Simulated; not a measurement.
## TiNi: the effect of functional

TiNi:

```
Ni Ti
1.0
     2.98807    0.00000    0.00000
     0.00000    2.98807    0.00000
     0.00000    0.00000    2.98807
Ni Ti
1 1
Direct
  0.00000 0.00000 0.00000
  0.50000 0.50000 0.50000
```

The cell comes from a database or a generator and needn't be the stable form of this composition.

Alike in all runs:

- Program: an electronic-structure code
- Task: band structure
- Potentials or basis: all-electron LAPW, scalar-relativistic
- Basis error allowed: 0.001 eV/atom
- k mesh: 9 × 9 × 9
- Occupations: fermi-dirac, width 0.05 eV
- Spin: collinear spin, ferromagnetic start
- Starting moments: [1.0, 1.0] μB

One run gave: pressure -8.8 GPa; moment 0.00 μB. Which functional did it use?
A. LDA
B. r2SCAN
C. PBEsol

A.

```tsv
functional	cutoff	pressure (GPa)	moment (μB)
PBEsol	279 eV (chosen from the basis error)	-3.1	0.00
LDA	279 eV (chosen from the basis error)	-8.8	0.00
r2SCAN	280 eV (chosen from the basis error)	0.4	0.58
```

Caveats: the starting moments weren't kept (some runs).

Wall-clock times with 2 atoms in the input: LDA band structure, 11 s; PBEsol band structure, 14 s; r2SCAN band structure, 26 s. They ran on 2 threads of Arm Neoverse V2. Each time covers all that its run computed. The hosts were shared, so the times are rough. The program was a development build.
